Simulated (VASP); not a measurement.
TiNi, 2 atoms in the cell. Symmetry: Pm-3m, No. 221, cubic system. Conventional cell: a = 2.988 Å, b = 2.988 Å, c = 2.988 Å, α = 90.00°, β = 90.00°, γ = 90.00°. Ni (site symmetry m-3m) has 8 Ti at 2.59 Å as nearest neighbours. Ti (site symmetry m-3m) has 8 Ni at 2.59 Å as nearest neighbours. The cell comes from a database or a generator and needn't be the stable form of this composition.

```yaml
Program: VASP 6.6.1
Task: single point
Functional: PBE
Potentials_or_basis: VASP PAW PBE potentials, release 64 (Ni, Ti_sv)
Cutoff: 520 eV
k_mesh: 9 × 9 × 9
Occupations: gaussian, width 0.05 eV
Spin: collinear spin, ferromagnetic start
Starting_moments: "[1.0, 1.0] μB"
Further_INCAR_settings: ALGO = Normal; EDIFF = 1e-07
```

Potentials or basis: VASP PAW PBE potentials, release 64 (Ni, Ti_sv).

Launch:

```bash
$ cat potpaw_PBE.64/Ni/POTCAR potpaw_PBE.64/Ti_sv/POTCAR > POTCAR
$ mpirun -np 1 vasp_std > vasp.out
```

Hardware: 1 thread of AMD EPYC 7R13 Processor (Zen 3), with other jobs on the host.

Problem. How long does it take, and how much memory?

Solution. Wall time 68 s on 1 thread of AMD EPYC 7R13 Processor (Zen 3), on a shared host, peak memory 0.13 GiB. Counts: scf iterations 25, k points 35.
